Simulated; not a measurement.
## Response of TePd to small distortions

```yaml
crystal:
  lattice:
    - [4.15210, 0.00000, 0.00000]
    - [-2.07605, 3.59582, 0.00000]
    - [0.00000, 0.00000, 5.67190]
  atoms:
    - { symbol: Te, position: [0.33333, 0.66667, 0.25000] }
    - { symbol: Te, position: [0.66667, 0.33333, 0.75000] }
    - { symbol: Pd, position: [0.00000, 0.00000, 0.00000] }
    - { symbol: Pd, position: [0.00000, 0.00000, 0.50000] }
```

Atom numbers follow the list: Te1, Te2, Pd3, Pd4.

The cell is COD entry 9008909, as deposited and not checked against the literature; nothing was relaxed.

Spin polarisation is left out, and whether a magnetic state lies lower isn't shown here.

Spin–orbit coupling is left out, though it moves levels of the heavy atoms by tenths of an eV or more.

All numbers below come from DFT, PBEsol, all-electron LAPW, scalar-relativistic.

Numerical set-up: a Γ-centred 11×11×7 k mesh, Fermi–Dirac smearing of 0.03 eV, basis error target 1 meV/atom, no spin polarisation.

The unchanged cell is at -0.78 GPa.

In a metal, stresses and small energies carry noise from the k mesh.

x, y and z are the Cartesian axes of the cell as listed; fractional coordinates follow a strain, and an engineering shear is twice the off-diagonal strain component.

Question: One change gave: energy change +2 meV/atom; stress change (xx, yy, zz, yz, xz, xy) 0.13, 0.08, 0.11, 0.49, 0.50, 0.50 GPa, compression positive; change of the force on Te1 (-0.046, -0.004, -0.007) eV/Å. Which change was it?
A. equal xy, yz and zx engineering shear strains of +2 %
B. equal xy, yz and zx engineering shear strains of -1 %
C. equal xy, yz and zx engineering shear strains of +1 %
D. equal xy, yz and zx engineering shear strains of -2 %

Answer: D. For equal xy, yz and zx engineering shear strains of -1 %: energy change under 1 meV/atom; stress change (xx, yy, zz, yz, xz, xy) 0.03, 0.02, 0.03, 0.23, 0.23, 0.23 GPa, compression positive; change of the force on Te1 (-0.019, -0.001, -0.001) eV/Å. For equal xy, yz and zx engineering shear strains of +1 %: energy change under 1 meV/atom; stress change (xx, yy, zz, yz, xz, xy) 0.02, 0.02, 0.03, -0.19, -0.19, -0.19 GPa, compression positive; change of the force on Te2 (-0.014, 0.000, 0.001) eV/Å. For equal xy, yz and zx engineering shear strains of +2 %: energy change +1 meV/atom; stress change (xx, yy, zz, yz, xz, xy) 0.10, 0.09, 0.10, -0.34, -0.35, -0.35 GPa, compression positive; change of the force on Te1 (0.023, -0.002, -0.006) eV/Å.

Cost: 5 timed runs behind this (inputs of 4 atoms) took 2.4 to 8.7 min of wall time each (median 7.2 min), on one thread of AMD EPYC 7R43 (Zen 3) or Arm Neoverse V2. Launch command: `dft run input.yaml --threads 1 --pin off --max-ram 4096MiB --backend cpu --events-out ev --progress --plain --runs-dir out`. The hosts were shared with other jobs. The program was a development build.
